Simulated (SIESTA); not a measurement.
The system is AgI.

```
CELL_PARAMETERS angstrom
0.00000 3.23650 3.23650
3.23650 0.00000 3.23650
3.23650 3.23650 0.00000
ATOMIC_POSITIONS crystal
I 0.75000 0.75000 0.75000
Ag 0.00000 0.00000 0.00000
```

Measurements of this composition are mostly on another form, of space group No. 229.

Base run:

```yaml
Program: SIESTA 5.4.2
Functional: PBEsol
Potentials_or_basis: PseudoDojo 0.4 standard (PBEsol files)
Basis: DZP (energy shift 0.003 Ry; two zetas on semicore shells)
Grid_cutoff: 800 Ry
Energy_shift: 0.003 Ry
k_mesh: 7 × 7 × 7
Occupations: fermi-dirac, width 0.05 eV
Spin: no spin polarisation
```

Its results: band gap on the k mesh 1.61 eV, direct; pressure 0.2 GPa.

The run is repeated on the same cell with these changes: functional from PBEsol to LDA; potentials or basis from PseudoDojo 0.4 standard (PBEsol files) to PseudoDojo 0.4 standard (LDA files). What comes out?

Band gap on the k mesh 1.45 eV, direct; pressure -1.6 GPa.

Caveats: short orbitals over semicore shells can move pressures by several GPa; spin-orbit coupling is left out, which moves the levels of the heavy elements; the basis of atomic orbitals isn't converged, which shifts pressures, moduli and gaps.

Wall time of the runs with 2 atoms in the input: LDA band structure, 20 s; PBEsol band structure, 23 s. They ran on one thread of Arm Neoverse V1. Launch command of the longer: `siesta < AgI.fdf > AgI.out 2>&1`. This isn't a like-for-like benchmark. The hosts were shared, so the times are rough.
